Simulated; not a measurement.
**CoTe2 (Pnnm): equation of state**

The task here is to estimate one member of a computed series from the others.

Computed with an electronic-structure code (DFT PBE, scalar-relativistic, plane waves, PAW, unless a step's input says otherwise).

Spin polarisation is switched off on purpose; where the compound carries moments, volume, stiffness and gap are then not the real material's.

**The system as given**

It takes space group Pnnm (No. 58, orthorhombic). The conventional cell has a = 5.350 Å, b = 6.293 Å, c = 3.922 Å, α = 90.00°, β = 90.00°, γ = 90.00°. Around Co (site symmetry 2/m) lie 6 Te at 2.59 Å. Around Te (site symmetry m) lie 3 Co at 2.59 Å.

Structure file:

```
Co Te
1.0
     5.34987    0.00000    0.00000
     0.00000    6.29334    0.00000
     0.00000    0.00000    3.92218
Co Te
2 4
Direct
  0.00000 0.00000 0.00000
  0.50000 0.50000 0.50000
  0.22899 0.36177 0.00000
  0.27101 0.86177 0.50000
  0.77101 0.63823 0.00000
  0.72899 0.13823 0.50000
```

This cell comes from an earlier session at PBE: 22.009 Å³/atom at 0.02 GPa, on a 6×6×8 mesh.

Volume factors to run: 0.980, 1.020, 0.960, 1.040.

The first run:

File input.yaml:

```yaml
crystal:
  lattice:
    - [5.313968089, 0.0, 0.0]
    - [0.0, 6.2511020981, 0.0]
    - [0.0, 0.0, 3.8958511907]
  atoms:
    - { symbol: Co, position: [0.0, 0.0, 0.0] }
    - { symbol: Co, position: [0.5, 0.5, 0.5] }
    - { symbol: Te, position: [0.228985818, 0.3617734545, 0.0] }
    - { symbol: Te, position: [0.271014182, 0.8617734545, 0.5] }
    - { symbol: Te, position: [0.771014182, 0.6382265455, 0.0] }
    - { symbol: Te, position: [0.728985818, 0.1382265455, 0.5] }
basis:
  ecutwfc: 420
  ecutrho_ratio: 4
kpoints:
  mp_grid: { grid: [6, 6, 8] }
hamiltonian:
  xc: pbe
scf:
  occupations: { method: gaussian, width: 0.05 }
output:
  forces: true
  stress: true
  eigenvalues: true
relax:
  f_tol: 0.01
  max_steps: 40
  cell: { stress_tol: 0.1, fix: [volume] }
```

Started as:

```console
$ dft run input.yaml --threads 2 --pin off --max-ram 5120MiB --backend cpu --events-out ev --progress --plain --runs-dir out
```

Steps of the session up to this table: At 0.980 of the relaxed volume; At 1.020 of the relaxed volume; At 0.960 of the relaxed volume; Scaling the volume by 1.040.

One of the session's tables, all rows but one given; the rest of the session is left out.

```
volume (Å³/atom)  energy (meV/atom)  pressure (GPa)
          21.129              10.45            3.92
          21.569                  ?               ?
          22.009               0.00            0.02
          22.449               2.22           -1.62
          22.889               8.70           -3.08
```

Estimate the missing values for volume (Å³/atom) = 21.569.

Worked estimate for «energy (meV/atom)». A straight line through the neighbours (21.129, 10.45) and (22.009, 0.00) gives 10.45 + (0.00 − 10.45) × (21.569 − 21.129) / (22.009 − 21.129) = 5.23; a parabola fitted to 3 rows on both sides gives 2.74.

The run gave: energy (meV/atom): 2.55; pressure (GPa): 1.86. In «energy (meV/atom)» the line misses by +2.68 and the parabola by +0.19.

volume (Å³/atom), energy (meV/atom) and a bar:
```
    21.13       10.4 ##############################
    21.57        2.6 #######
    22.01        0.0 
    22.45        2.2 ######
    22.89        8.7 #########################
```

Limits of these values: Spin–orbit coupling is left out, though the cell holds Te; it can open a gap where p bands cross.

Cost: 5 of the runs behind this (inputs of 6 atoms) took 98 s to 2.4 min of wall time each (median 1.7 min), on 2 threads of Arm Neoverse V1. The hosts were shared, and the program was a development build.
